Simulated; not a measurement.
**MoPt: a fit and a missing row**

MoPt, Pmma, a = 4.502 Å, b = 2.749 Å, c = 4.970 Å. The structure is a Materials Project entry; whether it is the stable form wasn't checked. The program: PBE, PAW, 420 eV, Γ-centred 10×16×8 mesh on 4 atoms, Gaussian smearing 0.10 eV; no spin polarisation. Shape and atoms are relaxed at each volume; pressure is positive in compression.

```tsv
V (Å³/atom)	P (GPa)
13.530	47.60
13.992	32.42
14.453	19.67
14.914	8.97
15.375	-0.01
15.837	-7.53
16.298	-13.81
16.913	?
```

Take V0 = 15.375 Å³/atom, count pressures from its P0 = -0.01 GPa, fit the third-order Birch–Murnaghan form to the other rows, and predict the missing pressure.

With the Eulerian strain f = ½[(V0/V)^(2/3) − 1] and y = (P − P0)/[3f(1 + 2f)^(5/2)], the form is the line y = B0 + 1.5 B0 (B0′ − 4) f. Rows (f, y): 0.04448, 288.3; 0.03243, 284.9; 0.02104, 281.3; 0.01025, 277.6; -0.00977, 269.5; -0.01906, 266.0. Means f = 0.01323, y = 277.93; Σ(Δf)² = 0.002987, ΣΔfΔy = 1.064; the slope is their ratio. y = 273.2 + 356.3 f GPa, so B0 = 273.2 GPa and B0′ = 4 + 2 × (356.3)/(3 × 273.2) = 4.87. At V = 16.913, f = -0.03079, y = 262.23 and P = -20.67 GPa. The run gave -20.57 GPa, so the fit is 0.10 GPa too low, within twice the rms miss on the fitted rows (0.05 GPa). The form still works here, 22 % of the fitted range beyond its end.

Spin–orbit coupling is left out, which can shift energies with elements as heavy as these.

Wall-clock times with 4 atoms in the input, where recorded: PBE fixed-volume relaxation (7 runs), 58 to 84 s each on one thread of Intel Xeon Platinum 8559C (Emerald Rapids); PBE cell relaxation, 77 s on one thread of Intel Xeon 6975P-C (Granite Rapids). The times give a sense of scale, and aren't a controlled comparison. The hosts were shared with other jobs. The program was a development build.
